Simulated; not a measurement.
Input for the program (plane-wave DFT, PAW):

```yaml
crystal:
  lattice:
    - [-2.4777210317, 2.4777210317, 2.010225759]
    - [2.4777210317, -2.4777210317, 2.010225759]
    - [2.4777210317, 2.4777210317, -2.010225759]
  atoms:
    - { symbol: Mn, position: [0.6589424913, 0.1589424913, 0.8178849826] }
    - { symbol: Mn, position: [0.1589424913, 0.3410575087, 0.5] }
    - { symbol: Mn, position: [0.3410575087, 0.8410575087, 0.1821150174] }
    - { symbol: Mn, position: [0.8410575087, 0.6589424913, 0.5] }
    - { symbol: B, position: [0.25, 0.25, 0.0] }
    - { symbol: B, position: [0.75, 0.75, 0.0] }
basis:
  ecutwfc: 420
kpoints:
  mp_grid: { grid: [12, 12, 12] }
hamiltonian:
  xc: pbe
scf:
  occupations: { method: gaussian, width: 0.1 }
output:
  forces: true
  stress: true
  eigenvalues: true
  write_density: true
  write_potential: true
  elf: true
  volumetric_format: npy
relax:
  adjacent_minimum: "off"
  f_tol: 0.01
  max_steps: 30
  cell: { stress_tol: 0.1, fix: [volume] }
```

Command:
```bash
dft run input.yaml --threads 1 --pin off --max-ram 2560MiB --backend cpu --events-out ev --progress --plain --runs-dir out
```

The calculation used DFT PBE, scalar-relativistic, plane waves, PAW.

From the run's log, abridged:

```
Pseudopotentials: kind: paw
Pseudopotential: Mn, paw, valence charge 15, recommended cutoff 420 eV (normal)
Pseudopotential: B, paw, valence charge 3, recommended cutoff 420 eV (normal)
Functional definition: PBE
Crystal: 6 atoms, lattice volume = 49.364 Å³
Basis set: ecut = 420 eV, 987 PW (Γ), exchange–correlation on 60×60×60 points (8 copies of the dense FFT grid, shifted against one another)
Bands: 40, of which v1, the nominal top of the filled ones, is band 33 counted from 1 (32 counted from 0)
Symmetry: 16 space group operations
Space group: I4/mcm (ITA 140), of the structure as read, at distance tolerance 3.7e-5 Å
k-points: 163 of 1728
Initial density: superposition of atomic densities (neutral atoms: chi_scale 0, normalization atom), corrected by the library's trained network
Initial wavefunctions: pseudopotential atomic-orbital guess
Functional: x = pbe(κ = 0.804, μ = 0.21951497), c = pbe(β = 0.06672455)
SCF iter   1: F=—  HF=-15909.417264 eV  |F-HF|=—  |Δ(HF+E_count)|=         —  Δρ=1.26e-2  dr2=2.83e-2  ethr=1.77e-3  ⟨swp⟩=5.7  Hψ=22808  notcnv=0
SCF iter   2: F=—  HF=-15909.407730 eV  |F-HF|=—  |Δ(HF+E_count)|=   9.53e-3  Δρ=4.57e-3  dr2=4.40e-3  ethr=4.29e-5  ⟨swp⟩=2.0  Hψ=13856  notcnv=0  defer=114
SCF iter   3: F=—  HF=-15909.406404 eV  |F-HF|=—  |Δ(HF+E_count)|=   1.33e-3  Δρ=1.13e-3  dr2=4.63e-4  ethr=6.66e-6  ⟨swp⟩=2.2  Hψ=9305  notcnv=0  defer=114
SCF iter   4: F=—  HF=-15909.406333 eV  |F-HF|=—  |Δ(HF+E_count)|=   7.09e-5  Δρ=4.66e-4  dr2=8.64e-5  ethr=7.01e-7  ⟨swp⟩=2.0  Hψ=9207  notcnv=0  defer=114
SCF iter   5: F=—  HF=-15909.406319 eV  |F-HF|=—  |Δ(HF+E_count)|=   1.36e-5  Δρ=1.13e-4  dr2=6.56e-6  ethr=1.31e-7  ⟨swp⟩=2.0  Hψ=8900  notcnv=0  defer=114
SCF iter   6: F=—  HF=-15909.406318 eV  |F-HF|=—  |Δ(HF+E_count)|=   1.49e-6  Δρ=2.41e-5  dr2=1.49e-7  ethr=9.94e-9  ⟨swp⟩=2.0  Hψ=9951  notcnv=0  defer=114
SCF iter   7: F=-15909.406318 eV  HF=-15909.406318 eV  |F-HF|=9.01e-9  |Δ(HF+E_count)|=   2.19e-8  Δρ=6.80e-6  dr2=1.28e-8  ethr=1.52e-10  ⟨swp⟩=11.0  Hψ=43513  notcnv=0
SCF 1 converged in 7 iterations: F = -15909.406318 eV  dr2 = 1.28e-8
relax step   1: F+E_penalty+E_count = -15909.40631789 eV  Δ(F+E_penalty+E_count) = +0.000e0 eV  max|allowed force component| = 3.326e-3 eV/Å  Δτ_max = 0.0000 Å  P = +22.595 GPa  Ω = 49.364 Å³  fix = [volume]  reactions: volume +22.595 GPa (7 SCF iters, dr2 threshold 1.00e-7 eV, accepted)
Initial density: handed on by an earlier stage of this run
Initial wavefunctions: those handed on with the density
SCF iter   1: F=—  HF=-15909.406362 eV  |F-HF|=—  |Δ(HF+E_count)|=         —  Δρ=9.23e-5  dr2=4.40e-6  ethr=6.52e-9  ⟨swp⟩=2.2  Hψ=27465  notcnv=0
SCF iter   2: F=—  HF=-15909.406364 eV  |F-HF|=—  |Δ(HF+E_count)|=   1.91e-6  Δρ=4.98e-5  dr2=1.61e-6  ethr=6.52e-9  ⟨swp⟩=1.0  Hψ=6527  notcnv=0
SCF iter   3: F=-15909.406363 eV  HF=-15909.406363 eV  |F-HF|=4.48e-8  |Δ(HF+E_count)|=   4.86e-7  Δρ=1.01e-5  dr2=6.30e-8  ethr=2.44e-9  ⟨swp⟩=2.0  Hψ=8860  notcnv=0
SCF iter   4: F=-15909.406363 eV  HF=-15909.406363 eV  |F-HF|=6.25e-9  |Δ(HF+E_count)|=   1.54e-8  Δρ=4.50e-6  dr2=6.54e-9  ethr=9.54e-11  ⟨swp⟩=2.0  Hψ=9327  notcnv=0
SCF iter   5: F=-15909.406363 eV  HF=-15909.406363 eV  |F-HF|=7.82e-11  |Δ(HF+E_count)|=   1.69e-9  Δρ=1.18e-6  dr2=3.07e-10  ethr=9.91e-12  ⟨swp⟩=2.8  Hψ=12860  notcnv=0
SCF iter   6: F=-15909.406363 eV  HF=-15909.406363 eV  |F-HF|=9.09e-12  |Δ(HF+E_count)|=  7.28e-12  Δρ=2.34e-7  dr2=1.29e-11  ethr=1.00e-12  ⟨swp⟩=5.0  Hψ=34677  notcnv=0
SCF 2 converged in 6 iterations: F = -15909.406363 eV  dr2 = 1.29e-11
relax step   2: F+E_penalty+E_count = -15909.40636306 eV  Δ(F+E_penalty+E_count) = -4.517e-5 eV  max|allowed force component| = 4.395e-3 eV/Å  Δτ_max = 0.0001 Å  P = +22.590 GPa  Ω = 49.364 Å³  energy of the carried Pulay correction = -2.218e-6 eV  fix = [volume]  reactions: volume +22.590 GPa (6 SCF iters, dr2 threshold 2.44e-7 eV, accepted)
SCF iter   1: F=—  HF=-15909.406393 eV  |F-HF|=—  |Δ(HF+E_count)|=         —  Δρ=2.00e-4  dr2=2.41e-5  ethr=3.76e-8  ⟨swp⟩=2.0  Hψ=27420  notcnv=0
SCF iter   2: F=—  HF=-15909.406391 eV  |F-HF|=—  |Δ(HF+E_count)|=   1.70e-6  Δρ=1.04e-4  dr2=8.50e-6  ethr=3.65e-8  ⟨swp⟩=1.2  Hψ=6568  notcnv=0
SCF iter   3: F=—  HF=-15909.406389 eV  |F-HF|=—  |Δ(HF+E_count)|=   2.43e-6  Δρ=2.76e-5  dr2=5.17e-7  ethr=1.29e-8  ⟨swp⟩=2.0  Hψ=8979  notcnv=0
SCF iter   4: F=-15909.406389 eV  HF=-15909.406389 eV  |F-HF|=3.63e-8  |Δ(HF+E_count)|=   1.43e-7  Δρ=1.11e-5  dr2=4.48e-8  ethr=7.83e-10  ⟨swp⟩=2.0  Hψ=9312  notcnv=0
SCF iter   5: F=-15909.406389 eV  HF=-15909.406389 eV  |F-HF|=3.09e-11  |Δ(HF+E_count)|=   1.00e-8  Δρ=2.39e-6  dr2=1.40e-9  ethr=6.79e-11  ⟨swp⟩=2.1  Hψ=9273  notcnv=0
SCF iter   6: F=-15909.406389 eV  HF=-15909.406389 eV  |F-HF|=4.73e-11  |Δ(HF+E_count)|=  2.07e-10  Δρ=6.03e-7  dr2=8.73e-11  ethr=2.12e-12  ⟨swp⟩=5.1  Hψ=37475  notcnv=0
SCF 3 converged in 6 iterations: F = -15909.406389 eV  dr2 = 8.73e-11
relax step   3: F+E_penalty+E_count = -15909.40638873 eV  Δ(F+E_penalty+E_count) = -2.568e-5 eV  max|allowed force component| = 7.982e-4 eV/Å  Δτ_max = 0.0006 Å  P = +22.580 GPa  Ω = 49.364 Å³  energy of the carried Pulay correction = -5.255e-6 eV  fix = [volume]  reactions: volume +22.580 GPa (6 SCF iters, accepted)
Initial wavefunctions: pseudopotential atomic-orbital guess (no wavefunctions were taken with the density)
SCF iter   1: F=—  HF=-15909.406394 eV  |F-HF|=—  |Δ(HF+E_count)|=         —  Δρ=3.84e-6  dr2=3.92e-10  ethr=1.25e-7  ⟨swp⟩=3.0  Hψ=40451  notcnv=0
SCF iter   2: F=—  HF=-15909.406396 eV  |F-HF|=—  |Δ(HF+E_count)|=   2.67e-6  Δρ=1.99e-6  dr2=1.16e-10  ethr=1.00e-12  ⟨swp⟩=3.4  Hψ=17713  notcnv=0
SCF iter   3: F=-15909.406396 eV  HF=-15909.406396 eV  |F-HF|=6.18e-11  |Δ(HF+E_count)|=   1.86e-9  Δρ=3.97e-7  dr2=7.58e-12  ethr=1.00e-12  ⟨swp⟩=1.0  Hψ=6520  notcnv=0
SCF iter   4: F=-15909.406396 eV  HF=-15909.406396 eV  |F-HF|=1.82e-12  |Δ(HF+E_count)|=  6.18e-11  Δρ=5.13e-8  dr2=7.36e-13  ethr=1.00e-12  ⟨swp⟩=1.0  Hψ=6520  notcnv=0
SCF iter   5: F=-15909.406396 eV  HF=-15909.406396 eV  |F-HF|=1.82e-12  |Δ(HF+E_count)|=  1.82e-12  Δρ=2.20e-8  dr2=2.46e-13  ethr=1.00e-12  ⟨swp⟩=1.0  Hψ=6520  notcnv=0
SCF iter   6: F=-15909.406396 eV  HF=-15909.406396 eV  |F-HF|=3.64e-12  |Δ(HF+E_count)|=  1.82e-12  Δρ=6.65e-9  dr2=2.42e-14  ethr=1.00e-12  ⟨swp⟩=1.0  Hψ=6520  notcnv=0
SCF iter   7: F=-15909.406396 eV  HF=-15909.406396 eV  |F-HF|=7.28e-12  |Δ(HF+E_count)|=  5.46e-12  Δρ=2.80e-9  dr2=6.01e-15  ethr=1.00e-12  ⟨swp⟩=3.1  Hψ=23911  notcnv=0
SCF 4 converged in 7 iterations: F = -15909.406396 eV  dr2 = 6.01e-15
SCF converged after 7 iterations
Free energy (F): -15909.406396 eV
Harris-Foulkes:  -15909.406396 eV  (|F-HF|=7.28e-12)
Internal energy: -15909.384250 eV  (E = F + TS)
E sigma→0 (E₀):  -15909.395323 eV
Entropy (-TS):   -0.022147 eV (-3.691 meV/atom)
Fermi energy:    21.282327 eV
--- Per-component energies (eV) ---
  E_band       = -518.478138
  E_kinetic    = 1348.983550
  E_local      = -6496.878618  (includes V_loc(G=0)·N_el)
  E_nonlocal   = 963.260801
  E_hartree    = 2759.417084
  E_xc         = -535.552617
  E_vxc        = -680.879046  (∫ρ·V_xc dr)
  E_paw        = -5339.965236  (= ΣΔE_a)
  E_vpaw       = -1171.798948  (= ΣTr[D̂ρ^β])
  E_aug_tail   = -0.000040  (compensation charges beyond the density's cutoff)
  E_ewald      = -8608.649173
  E_smearing   = -0.022147  (= −TS)
--- Forces (eV/Å), atoms counted from 1 ---
  atom   1  Mn    -0.00080035    -0.00080035     0.00000000
  atom   2  Mn     0.00080035    -0.00080035     0.00000000
  atom   3  Mn     0.00080035     0.00080035     0.00000000
  atom   4  Mn    -0.00080035     0.00080035     0.00000000
  atom   5  B      0.00000000     0.00000000     0.00000000
  atom   6  B      0.00000000     0.00000000     0.00000000
--- Stress (GPa, compression-positive) ---
       22.579088       0.000000       0.000000
        0.000000      22.579088       0.000000
        0.000000       0.000000      22.582897
  P = ⅓ Tr σ = 22.5804 GPa (225.804 kbar)
--- Band table (eV; the first three rows and the last of 163) ---
  k-point 0: bands = ["-58.3458", "-58.2206", "-58.1164", "-58.1164", "-27.3304", "-27.2735", "-27.1576", "-27.1576", "-27.1106", "-27.1106", "-27.0230", "-26.9500", "-26.9265", "-26.6248", "-26.6248", "-26.6080", "8.5878", "14.6147", "15.9707", "16.3999", "16.4887", "16.4887", "17.4714", "17.5615", "17.5615", "17.9251", "17.9251", "18.3578", "19.9937", "20.1438", "20.4008", "20.5819", "20.5819", "21.4687", "21.7431", "21.7431", "22.4902", "23.5756", "24.6158", "24.6158"]
  k-point 1: bands = ["-58.3430", "-58.2206", "-58.1192", "-58.1164", "-27.3260", "-27.2830", "-27.1575", "-27.1420", "-27.1252", "-27.1106", "-27.0182", "-26.9544", "-26.9095", "-26.6359", "-26.6251", "-26.6104", "8.6619", "14.6522", "15.8054", "15.9354", "16.6559", "16.8718", "17.4793", "17.5028", "17.5525", "17.8814", "17.9678", "18.3373", "20.0234", "20.1622", "20.3893", "20.4968", "20.5446", "21.5366", "21.7338", "21.8204", "22.5021", "23.5049", "24.3069", "24.6338"]
  k-point 2: bands = ["-58.3352", "-58.2203", "-58.1275", "-58.1164", "-27.3120", "-27.3002", "-27.1568", "-27.1557", "-27.1107", "-27.1102", "-27.0082", "-26.9648", "-26.8703", "-26.6665", "-26.6261", "-26.6175", "8.8772", "14.7611", "15.3789", "15.5367", "16.9235", "16.9422", "17.5087", "17.5252", "17.6380", "17.7510", "18.0813", "18.2525", "20.0676", "20.2390", "20.3160", "20.4034", "20.4399", "21.6765", "21.7097", "21.9881", "22.5370", "23.3611", "23.7057", "24.6321"]
  k-point 162: bands = ["-58.2123", "-58.2000", "-58.2000", "-58.1883", "-27.3759", "-27.3368", "-27.2399", "-27.0647", "-27.0647", "-27.0207", "-26.9662", "-26.8861", "-26.7696", "-26.7696", "-26.7046", "-26.7046", "11.2372", "13.6162", "14.4992", "14.4992", "16.7291", "17.0692", "17.0692", "17.5960", "18.0018", "18.6351", "19.0413", "19.1433", "19.3271", "19.3271", "20.1234", "20.1581", "20.8039", "20.8039", "21.9034", "22.4467", "22.4467", "22.4817", "22.6427", "22.6427"]
--- Relaxed structure (3 steps of the walk, 3 accepted, 1 SCFs on fresh bases) ---
  F+E_penalty+E_count = -15909.40639637 eV   max|allowed force component| = 8.003e-4 eV/Å   (the final SCF, on the basis selected at the relaxed cell)
  cell:  # Å, volume = 49.3639 Å³
    - [-2.47890003, 2.47890003, 2.00831402]
    - [2.47890003, -2.47890003, 2.00831402]
    - [2.47890003, 2.47890003, -2.00831402]
  atoms:
    - { symbol: Mn, position: [0.65884191, 0.15884191, 0.81768382] }
    - { symbol: Mn, position: [0.15884191, 0.34115808, 0.5] }
    - { symbol: Mn, position: [0.34115808, 0.84115808, 0.18231617] }
    - { symbol: Mn, position: [0.84115808, 0.65884191, 0.5] }
    - { symbol: B, position: [0.25, 0.25, 0.0] }
    - { symbol: B, position: [0.75, 0.75, 0.0] }
```

The relaxation met its thresholds.

The run took 84 s on 1 thread of Arm Neoverse V1 (shared host), peak memory 0.52 GiB.